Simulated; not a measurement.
K₂Te: competing structures

These are results of DFT PBE, scalar-relativistic, plane waves, PAW, not measurements. All cells share a 420 eV cutoff and Γ-centred k meshes spaced at most 0.3 Å⁻¹ (0.19 for metals, 2π included).

Temperature and zero-point effects are left out. Larger cells and other orderings weren't all tried, so the list isn't exhaustive. Spin–orbit coupling is left out. No run is spin-polarised.

| # | started from | space group | atoms | V (Å³/atom) | ΔE (meV/atom) | gap on mesh (eV) | rattle test |
| --- | --- | --- | --- | --- | --- | --- | --- |
| 1 | database cell | Fm-3m (No. 225) | 3 | 46.5 | 0 | 2.14 | - |
| 2 | anti-CaC2 type | I4/mmm (No. 139) | 3 | 39.1 | 130 | 1.41 | returns |

The lowest structure: Space group Fm-3m (No. 225), cubic, a = 8.231 Å. K has 4 Te at 3.56 Å and 6 K at 4.12 Å; Te is coordinated by 8 K at 3.56 Å. Its energy against the elements is -1.035 eV/atom. Formation energies are uncorrected and refer to the lowest elemental structures computed at the same level.

```
K Te
1.0
     0.00000    4.11556    4.11556
     4.11556    0.00000    4.11556
     4.11556    4.11556    0.00000
K Te
2 1
Direct
  0.75000 0.75000 0.75000
  0.25000 0.25000 0.25000
  0.00000 0.00000 0.00000
```

The second: Space group I4/mmm (No. 139), tetragonal, a = 4.779 Å, c = 10.279 Å. Around K lie 1 K at 3.15 Å, 5 Te at 3.56–3.73 Å and 4 K at 3.92 Å; Te is coordinated by 10 K at 3.56–3.73 Å.

Question: At what pressure would number 2, the only denser structure, take over if both were incompressible?

Answer: ΔE/ΔV is 130 meV/atom over 46.47 − 39.12 Å³/atom, about 2.8 GPa. This crude estimate ignores compression.

Timing: 10 of the runs behind this took 4.4 s to 6.7 min of wall time each (median 20 s), on one thread of various Arm Neoverse and Intel Xeon processors (where recorded). Launch command of the longest: `dft run input.yaml --threads 1 --pin off --max-ram 2560MiB --backend cpu --events-out ev --progress --plain --runs-dir out`. Some hosts were shared with other jobs. The program was a development build.
